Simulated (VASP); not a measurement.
Write the native input for VASP 6.6.1 that does the following.

```
Task                   : relaxation of cell and atoms
Functional             : PBE
Potentials or basis    : VASP PAW PBE potentials, release 64 (Sn_d, Sr_sv, O)
Cutoff                 : 600 eV
k mesh                 : 5 × 5 × 5
Occupations            : fermi-dirac, width 0.05 eV
Spin                   : no spin polarisation
Further INCAR settings : ALGO = Normal; EDIFF = 1e-06; IBRION = 2; EDIFFG = -0.01; NSW = 40; ISIF = 3
```

The structure of Sr3SnO lies in POSCAR:

```
Sr3SnO
1.0
    5.1200000000      0.0000000000      0.0000000000
    0.0000000000      5.1200000000      0.0000000000
    0.0000000000      0.0000000000      5.1200000000
Sn Sr O
1 3 1
Direct
    0.0000000000      0.0000000000      0.0000000000
    0.5000000000      0.5000000000      0.0000000000
    0.5000000000      0.0000000000      0.5000000000
    0.0000000000      0.5000000000      0.5000000000
    0.5000000000      0.5000000000      0.5000000000
```

One way to write it, as run:

INCAR

```
  ALGO = Normal
  EDIFF = 1E-6
  EDIFFG = -0.01
  ENCUT = 600
  GGA = PE
  IBRION = 2
  ISIF = 3
  ISMEAR = -1
  LASPH = True
  LCHARG = False
  LREAL = False
  LWAVE = False
  NELM = 100
  NSW = 40
  PREC = Accurate
  SIGMA = 0.05
```

KPOINTS

```
k-points
0
Gamma
  5 5 5
```

Potentials or basis: VASP PAW PBE potentials, release 64 (Sn_d, Sr_sv, O).

Launch:

```console
$ cat potpaw_PBE.64/Sn_d/POTCAR potpaw_PBE.64/Sr_sv/POTCAR potpaw_PBE.64/O/POTCAR > POTCAR
$ mpirun -np 1 vasp_std > vasp.out
```

Results of the run:

```json
{"Relaxed volume": "27.78 Å³/atom", "Relaxed cell": "a = 5.179 Å, b = 5.179 Å, c = 5.179 Å, α = 90.00°, β = 90.00°, γ = 90.00°", "Space group after relaxing (to 0.05 Å)": "Pm-3m (No. 221)", "Energy gained by relaxing": "4.6 meV/atom", "Ionic steps": "3", "Pressure after relaxing": "0.0 GPa", "Band gap on the k mesh": "none (metal or under the smearing width)"}
```

Wall time 2.2 min on 1 thread of Intel(R) Xeon(R) Platinum 8488C (Sapphire Rapids), with other jobs on the host, peak memory 0.29 GiB.
